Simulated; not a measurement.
Input for the program (plane-wave DFT, PAW):

```yaml
crystal:
  lattice:
    - [4.4693838593, 0.0, 0.0]
    - [-2.2346919297, 3.8705999614, 0.0]
    - [0.0, 0.0, 8.2323007237]
  atoms:
    - { symbol: Ca, position: [0.0, 0.0, 0.0] }
    - { symbol: Ca, position: [0.0, 0.0, 0.5] }
    - { symbol: Cu, position: [0.3333333333, 0.6666666667, 0.25] }
    - { symbol: Cu, position: [0.6666666667, 0.3333333333, 0.75] }
    - { symbol: Sb, position: [0.3333333333, 0.6666666667, 0.75] }
    - { symbol: Sb, position: [0.6666666667, 0.3333333333, 0.25] }
basis:
  ecutwfc: 420
kpoints:
  mp_grid: { grid: [9, 9, 6] }
  band_path:
    path:
      - [[0.0, 0.0, 0.0], [0.5, 0.0, 0.0], [0.33333333, 0.33333333, 0.0], [0.0, 0.0, 0.0], [0.0, 0.0, 0.5], [0.5, 0.0, 0.5], [0.33333333, 0.33333333, 0.5], [0.0, 0.0, 0.5]]
      - [[0.5, 0.0, 0.5], [0.5, 0.0, 0.0]]
      - [[0.33333333, 0.33333333, 0.5], [0.33333333, 0.33333333, 0.0]]
    npoints: 14
hamiltonian:
  xc: lda
scf:
  occupations: { method: gaussian, width: 0.1 }
  n_extra_bands: 15
output:
  forces: true
  stress: true
  eigenvalues: true
  populations: true
  dos: { projected: true, de: 0.02, nscf_kmesh: { grid: [14, 14, 9] } }
  bader: true
  write_density: true
  write_potential: true
  elf: true
  volumetric_format: npy
```

Launched with
```bash
dft run input.yaml --threads 1 --pin off --max-ram 2560MiB --backend cpu --events-out ev --progress --plain --runs-dir out
```

All numbers below come from an electronic-structure code, DFT LDA, scalar-relativistic, plane waves, PAW.

From the run's log, abridged (final results; tables in files aren't shown):

```
SCF 1 converged in 8 iterations: F = -29332.370853 eV  dr2 = 1.67e-8
SCF converged after 8 iterations
Free energy (F): -29332.370853 eV
Harris-Foulkes:  -29332.370853 eV  (|F-HF|=2.13e-8)
Internal energy: -29332.368536 eV  (E = F + TS)
E sigma→0 (E₀):  -29332.369694 eV
Entropy (-TS):   -0.002317 eV (-0.386 meV/atom)
Fermi energy:    10.131561 eV
--- Per-component energies (eV) ---
  E_band       = -1550.477907
  E_kinetic    = 1575.287991
  E_local      = -15822.112232  (includes V_loc(G=0)·N_el)
  E_nonlocal   = 1665.711573
  E_hartree    = 6922.265189
  E_xc         = -723.806655
  E_vxc        = -765.219981  (∫ρ·V_xc dr)
  E_paw        = -13684.099167  (= ΣΔE_a)
  E_vpaw       = -2048.685959  (= ΣTr[D̂ρ^β])
  E_aug_tail   = 0.000426  (compensation charges beyond the density's cutoff)
  E_ewald      = -9268.198959
  E_core_change = 2.583299  (= ΣΔE_core)
  E_smearing   = -0.002317  (= −TS)
--- Forces (eV/Å), atoms counted from 1 ---
  atom   1  Ca     0.00000000     0.00000000     0.00000000
  atom   2  Ca     0.00000000     0.00000000     0.00000000
  atom   3  Cu     0.00000000     0.00000000     0.00000000
  atom   4  Cu     0.00000000     0.00000000     0.00000000
  atom   5  Sb     0.00000000     0.00000000     0.00000000
  atom   6  Sb     0.00000000     0.00000000     0.00000000
--- Stress (GPa, compression-positive) ---
       -5.904539       0.000000       0.000000
        0.000000      -5.904539       0.000000
        0.000000       0.000000      -3.699702
  P = ⅓ Tr σ = -5.1696 GPa (-51.696 kbar)
--- Band table (eV; the first three rows and the last of 48) ---
  k-point 0: bands = ["-102.0740", "-102.0740", "-59.9252", "-59.9252", "-59.9252", "-59.9252", "-59.8508", "-59.8508", "-31.1837", "-31.1809", "-18.5925", "-18.5925", "-18.5921", "-18.5921", "-18.5645", "-18.5645", "-18.5643", "-18.5643", "-18.5619", "-18.5614", "-12.4980", "-12.4360", "-12.4230", "-12.4230", "-12.4170", "-12.4170", "-0.6947", "-0.0584", "5.5125", "5.9298", "5.9298", "6.0705", "6.0705", "6.7327", "6.8081", "6.8081", "6.9134", "6.9134", "7.0780", "9.0320", "9.3400", "9.3400", "10.3663", "10.3663", "10.8799", "10.9912", "11.0970", "11.5130", "11.5130", "12.2518", "12.2518", "13.2916", "13.2916", "13.6249", "13.6249", "13.7952", "14.4890", "14.4890", "14.5314"]
  k-point 1: bands = ["-102.0740", "-102.0740", "-59.9252", "-59.9252", "-59.9252", "-59.9252", "-59.8508", "-59.8508", "-31.1835", "-31.1810", "-18.5925", "-18.5925", "-18.5921", "-18.5921", "-18.5645", "-18.5645", "-18.5643", "-18.5643", "-18.5618", "-18.5615", "-12.4939", "-12.4402", "-12.4226", "-12.4226", "-12.4174", "-12.4174", "-0.6582", "-0.1090", "5.6334", "5.9391", "5.9391", "6.0609", "6.0609", "6.6990", "6.8147", "6.8147", "6.9058", "6.9058", "7.1114", "8.6675", "9.3862", "9.3862", "10.2480", "10.2480", "10.9022", "11.0327", "11.4495", "11.5688", "11.5688", "12.4322", "12.4322", "12.8711", "12.8711", "13.5903", "14.1269", "14.1269", "14.2608", "14.3432", "14.3432"]
  k-point 2: bands = ["-102.0740", "-102.0740", "-59.9252", "-59.9252", "-59.9252", "-59.9252", "-59.8508", "-59.8508", "-31.1830", "-31.1816", "-18.5924", "-18.5924", "-18.5922", "-18.5922", "-18.5645", "-18.5645", "-18.5644", "-18.5644", "-18.5618", "-18.5615", "-12.4826", "-12.4516", "-12.4215", "-12.4215", "-12.4185", "-12.4185", "-0.5550", "-0.2400", "5.9501", "5.9646", "5.9646", "6.0349", "6.0349", "6.5793", "6.8330", "6.8330", "6.8854", "6.8854", "7.2302", "8.0234", "9.5210", "9.5210", "9.9942", "9.9942", "10.9595", "11.0479", "11.7355", "11.7355", "12.1177", "12.3847", "12.3847", "12.8924", "12.8924", "13.1569", "13.9542", "13.9542", "14.2179", "14.8253", "14.8253"]
  k-point 47: bands = ["-102.0740", "-102.0740", "-59.9252", "-59.9252", "-59.9252", "-59.9252", "-59.8508", "-59.8508", "-31.1805", "-31.1805", "-18.5918", "-18.5918", "-18.5915", "-18.5915", "-18.5655", "-18.5655", "-18.5652", "-18.5652", "-18.5588", "-18.5588", "-12.4560", "-12.4560", "-12.4449", "-12.4449", "-12.4441", "-12.4441", "0.5916", "0.5916", "4.9785", "4.9785", "6.1697", "6.1697", "6.3853", "6.3853", "6.6664", "6.6664", "6.8718", "6.8718", "6.9752", "6.9752", "6.9753", "6.9753", "8.8736", "8.8736", "10.4635", "10.4635", "12.8895", "12.8895", "13.3231", "13.3231", "13.5013", "13.5013", "14.1003", "14.1003", "14.3746", "14.3746", "14.4585", "14.4585", "16.4968"]
--- Löwdin populations: 6 sites ---
  site symbol q [e]
     0     Ca      8.4846
     1     Ca      8.4846
     2     Cu     18.7013
     3     Cu     18.7013
     4     Sb     16.3267
     5     Sb     16.3267
  spilling = 0.011077 (of n_electrons = 88.000000)
--- Bader charges: 6 sites ---
  site symbol charge [e]  shift [e]
     0     Ca      1.3318     0.0000
     1     Ca      1.3318     0.0000
     2     Cu     -0.3482     0.0030
     3     Cu     -0.3481     0.0030
     4     Sb     -0.9836     0.0030
     5     Sb     -0.9837     0.0030
  estimated error of the sums over rays = 6.8e-4 e
```

The run converged.

It took 2.5 min on 1 thread of Arm Neoverse V2, on a shared host, peak memory 0.82 GiB.